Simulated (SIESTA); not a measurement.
Crystal: TiAs.

```
As Ti
1.0
     3.68019    0.00000    0.00000
    -1.84009    3.18714    0.00000
     0.00000    0.00000    6.02367
As Ti
2 2
Cartesian
  0.0000 2.1248 1.5059
  1.8401 1.0624 4.5178
  0.0000 0.0000 0.0000
  0.0000 0.0000 3.0118
```

The cell is a database's computed one.

Base run:

```yaml
Program: SIESTA 5.4.2
Functional: PBEsol
Potentials_or_basis: PseudoDojo 0.4 standard (PBEsol files)
Basis: DZP (energy shift 0.003 Ry; two zetas on semicore shells)
Grid_cutoff: 800 Ry
Energy_shift: 0.003 Ry
k_mesh: 6 × 6 × 4
Occupations: fermi-dirac, width 0.05 eV
Spin: no spin polarisation
Hubbard_terms: Ti d U = 4 eV
```

Its results: band gap on the k mesh none (metal or under the smearing width); pressure 4.3 GPa.

Question: The run is repeated on the same cell with these changes: hubbard terms from Ti d U = 4 eV to none. What comes out?

Answer: Band gap on the k mesh none (metal or under the smearing width); pressure -1.9 GPa.

Caveats: the basis of atomic orbitals isn't converged, which shifts pressures, moduli and gaps; U without spin polarisation on a metal has little footing (some runs); the U is typed as a test and isn't derived for this compound (some runs).

Of two timed runs behind this (inputs of 4 atoms), the shorter took 88 s of wall time and the longer 6.8 min, on one thread of Intel Xeon 6975P-C (Granite Rapids). Launch command of the longer: `siesta TiAs.fdf > TiAs.out 2>&1`. The hosts were shared, so the times are rough.
